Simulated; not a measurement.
**Permittivity against band gap in insulators**

Plane-wave DFT, PBEsol, scalar-relativistic PAW potentials, cutoff 420 eV, no spin-orbit coupling; no spin polarisation. Relaxed crystals; ε∞, Born charges and zone-centre modes by linear response, the static permittivity ε0 as ε∞ plus the sum over polar modes (harmonic, 0 K, means of the diagonal; stability checked at Γ only), gaps on the k mesh. A strong mode gives over 5 % of ε0 − ε∞.

```csv
crystal,k mesh,gap (eV),ε∞,largest Born charge (e),lowest strong polar mode (cm⁻¹)
Si₃N₄ (P6_3/m),6×6×8,4.20,4.32,3.37,348
MgO (Fm-3m),10×10×10,4.62,3.25,1.98,388
Ta₂O₅ (C2/c),6×6×4,3.18,5.66,7.21,194
BN (F-43m),12×12×12,4.30,4.63,1.90,1047
HfO₂ (P2_1/c),6×6×6,3.97,4.95,5.15,227
YOF (R-3m),6×6×6,4.96,3.48,3.69,227
```

Problem. Order these by static permittivity, and say what decides it.

Solution. Ta₂O₅ (C2/c) 32.5, HfO₂ (P2_1/c) 18.2, YOF (R-3m) 13.0, MgO (Fm-3m) 10.4, Si₃N₄ (P6_3/m) 8.3, BN (F-43m) 6.9. The lattice part ε0 − ε∞ is a sum over polar modes of terms that go as (mode charge)²/(Mω² V), with M the moving mass and V the cell volume. Mω² is the mode's spring constant, so weak springs, large Born charges and dense packing raise it. It is largest in Ta₂O₅ (C2/c) (26.8), which also has the lowest strong polar mode.

Problem. How thick may each film be at an equivalent oxide thickness of 1 nm, and which holds back direct tunnelling best?

Solution. A film of permittivity κ = ε0 and thickness t has the capacitance of SiO₂ (κ = 3.9) of thickness t × 3.9/κ, so t = κ/3.9 nm: Si₃N₄ (P6_3/m) 2.1 nm, MgO (Fm-3m) 2.7 nm, Ta₂O₅ (C2/c) 8.3 nm, BN (F-43m) 1.8 nm, HfO₂ (P2_1/c) 4.7 nm, YOF (R-3m) 3.3 nm. The tunnelling current falls as exp(−2t√(2m*Φ)/ħ), so at fixed capacitance the exponent goes as κ√(m*Φ). Band offsets and tunnelling masses weren't computed; with a barrier in proportion to the gap and equal masses the measure is κ√E_g: Ta₂O₅ (C2/c) 58, HfO₂ (P2_1/c) 36, YOF (R-3m) 29, MgO (Fm-3m) 22, Si₃N₄ (P6_3/m) 17, BN (F-43m) 14. By it Ta₂O₅ (C2/c) leads, with the highest κ too. A real choice also needs offsets of over 1 eV to both bands of the channel, stability against it, and few traps; Kohn–Sham gaps are too small and ε∞ somewhat too large, and films are often amorphous or of another phase. Values over 25 (Ta₂O₅ (C2/c)) rest on soft modes, whose harmonic frequency hangs on volume and functional, and can be off by tens of per cent or more; films over some 5 nm leak through traps and over the barrier rather than by direct tunnelling, and let the drain field fringe into a short channel.

Cost: about 200 core-minutes for the runs cited, on Arm Neoverse V1, Intel Xeon Processor @ 2.50GHz (Skylake/Cascade Lake) (shared hosts).